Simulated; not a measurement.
Input and command of a calculation (plane waves; scalar-relativistic PAW potentials unless the input names others):

```yaml
crystal:
  lattice:
    - [0.0, 0.0, -6.3046430652]
    - [-3.8440669361, -6.658119241, 0.0]
    - [-3.844066936, 6.658119241, 0.0]
  atoms:
    - { symbol: Zn, position: [0.9997333262, 0.3333333333, 0.1666666667] }
    - { symbol: Zn, position: [0.9997333262, 0.3333333333, 0.6666666667] }
    - { symbol: Zn, position: [0.9997333262, 0.8333333333, 0.1666666667] }
    - { symbol: Zn, position: [0.9997333262, 0.8333333333, 0.6666666667] }
    - { symbol: Zn, position: [0.4997333262, 0.1666666667, 0.8333333333] }
    - { symbol: Zn, position: [0.4997333262, 0.1666666667, 0.3333333333] }
    - { symbol: Zn, position: [0.4997333262, 0.6666666667, 0.8333333333] }
    - { symbol: Zn, position: [0.4997333262, 0.6666666667, 0.3333333333] }
    - { symbol: S, position: [0.6252666738, 0.3333333333, 0.1666666667] }
    - { symbol: S, position: [0.6252666738, 0.3333333333, 0.6666666667] }
    - { symbol: S, position: [0.6252666738, 0.8333333333, 0.1666666667] }
    - { symbol: S, position: [0.6252666738, 0.8333333333, 0.6666666667] }
    - { symbol: S, position: [0.1252666738, 0.1666666667, 0.8333333333] }
    - { symbol: S, position: [0.1252666738, 0.1666666667, 0.3333333333] }
    - { symbol: S, position: [0.1252666738, 0.6666666667, 0.8333333333] }
    - { symbol: S, position: [0.1252666738, 0.6666666667, 0.3333333333] }
basis:
  ecutwfc: 420
  xc_grid: 2
kpoints:
  mp_grid: { grid: [4, 3, 3], shift: [0.5, 0.0, 0.0] }
hamiltonian:
  xc: pbe
scf:
  occupations: { method: fermi_dirac, width: 2.0 }
  max_iter: 100
output:
  forces: true
  eigenvalues: true
  stress: true
```

```bash
dft run input.yaml --threads 4 --pin off --max-ram 10240MiB --backend cpu --events-out ev --progress --plain --runs-dir out
```

Abridged log:
```
band count auto-derived: 229 (N_el = 144.0; filled up to band 72; 88 by the electrons, moments and atoms)
Pseudopotentials: kind: paw
Pseudopotential: Zn, paw, valence charge 12, recommended cutoff 420 eV (normal)
Pseudopotential: S, paw, valence charge 6, recommended cutoff 420 eV (normal)
Functional definition: PBE
Crystal: 16 atoms, lattice volume = 322.725 Å³
Basis set: ecut = 420 eV, 6315 PW (Γ), exchange–correlation on 90×108×108 points (8 copies of the dense FFT grid, shifted against one another)
Bands: 229, of which v1, the nominal top of the filled ones, is band 72 counted from 1 (71 counted from 0)
Symmetry: 48 space group operations
Space group: P63mc (ITA 186), of the structure as read, at distance tolerance 6.9e-5 Å
k-points: 6 of 36 (time reversal used)
Initial density: superposition of atomic densities (neutral atoms: chi_scale 0, normalization atom), corrected by the library's trained network
Initial wavefunctions: pseudopotential atomic-orbital guess
Functional: x = pbe(κ = 0.804, μ = 0.21951497), c = pbe(β = 0.06672455)
SCF iter   1: F=—  HF=-33814.170839 eV  |F-HF|=—  |Δ(HF+E_count)|=         —  Δρ=4.61e-2  dr2=4.36e0  ethr=1.77e-3  ⟨swp⟩=7.3  Hψ=6842  notcnv=0
SCF iter   2: F=—  HF=-33814.654383 eV  |F-HF|=—  |Δ(HF+E_count)|=   4.84e-1  Δρ=4.44e-2  dr2=3.10e0  ethr=1.77e-3  ⟨swp⟩=2.0  Hψ=1968  notcnv=0
SCF iter   3: F=—  HF=-33813.479686 eV  |F-HF|=—  |Δ(HF+E_count)|=    1.17e0  Δρ=1.59e-2  dr2=5.43e-1  ethr=1.77e-3  ⟨swp⟩=2.0  Hψ=1918  notcnv=0
SCF iter   4: F=—  HF=-33813.341675 eV  |F-HF|=—  |Δ(HF+E_count)|=   1.38e-1  Δρ=3.24e-3  dr2=2.96e-2  ethr=3.77e-4  ⟨swp⟩=1.0  Hψ=1584  notcnv=0
SCF iter   5: F=—  HF=-33813.337378 eV  |F-HF|=—  |Δ(HF+E_count)|=   4.30e-3  Δρ=3.52e-4  dr2=5.45e-4  ethr=2.06e-5  ⟨swp⟩=2.3  Hψ=1642  notcnv=0
SCF iter   6: F=—  HF=-33813.337783 eV  |F-HF|=—  |Δ(HF+E_count)|=   4.05e-4  Δρ=4.42e-5  dr2=9.38e-6  ethr=3.78e-7  ⟨swp⟩=2.3  Hψ=1944  notcnv=0
SCF iter   7: F=—  HF=-33813.337475 eV  |F-HF|=—  |Δ(HF+E_count)|=   3.07e-4  Δρ=9.01e-6  dr2=3.07e-7  ethr=6.52e-9  ⟨swp⟩=2.0  Hψ=2276  notcnv=0
SCF iter   8: F=-33813.337475 eV  HF=-33813.337475 eV  |F-HF|=8.77e-9  |Δ(HF+E_count)|=   1.25e-8  Δρ=2.04e-6  dr2=1.30e-8  ethr=6.94e-11  ⟨swp⟩=8.2  Hψ=4684  notcnv=0
SCF 1 converged in 8 iterations: F = -33813.337475 eV  dr2 = 1.30e-8
SCF converged after 8 iterations
Free energy (F): -33813.337475 eV
Harris-Foulkes:  -33813.337475 eV  (|F-HF|=8.77e-9)
Internal energy: -33723.691582 eV  (E = F + TS)
E sigma→0 (E₀):  -33768.514529 eV
Entropy (-TS):   -89.645893 eV (-5602.868 meV/atom)
Fermi energy:    6.988803 eV
--- Forces (eV/Å), atoms counted from 1 ---
  atom   1  Zn     0.00000000     0.00000000     0.03889966
  atom   2  Zn     0.00000000     0.00000000     0.03889966
  atom   3  Zn     0.00000000     0.00000000     0.03889966
  atom   4  Zn     0.00000000     0.00000000     0.03889966
  atom   5  Zn     0.00000000     0.00000000     0.03889966
  atom   6  Zn     0.00000000     0.00000000     0.03889966
  atom   7  Zn     0.00000000     0.00000000     0.03889966
  atom   8  Zn     0.00000000     0.00000000     0.03889966
  atom   9  S      0.00000000     0.00000000    -0.03890835
  atom  10  S      0.00000000     0.00000000    -0.03890835
  atom  11  S      0.00000000     0.00000000    -0.03890835
  atom  12  S      0.00000000     0.00000000    -0.03890835
  atom  13  S      0.00000000     0.00000000    -0.03890835
  atom  14  S      0.00000000     0.00000000    -0.03890835
  atom  15  S      0.00000000     0.00000000    -0.03890835
  atom  16  S      0.00000000     0.00000000    -0.03890835
--- Stress (GPa, compression-positive) ---
       14.515752       0.000000       0.000000
        0.000000      14.515752       0.000000
        0.000000       0.000000      14.559638
  P = ⅓ Tr σ = 14.5304 GPa (145.304 kbar)
```

Q: What should be changed?

A: The fault is a smearing of electronvolts (scf.occupations: {"method": "gaussian", "width": 0.01} → {"method": "fermi_dirac", "width": 2.0}, the first being the value of the sound run). Setting it back cures it. The run converged all the same, with an energy at zero smearing 832 meV/atom above the reference's, pressure 14.53 GPa, largest force 0.039 eV/Å, gap on the mesh 2.55 eV, so convergence alone doesn't show that an input is right. A reference run from the same start on usual settings converged with pressure 0.06 GPa, largest force 0.000 eV/Å, gap on the mesh 2.43 eV.

It took 13 s on 4 threads of Intel(R) Xeon(R) Processor @ 2.70GHz, on a shared host, peak memory 1.8 GiB.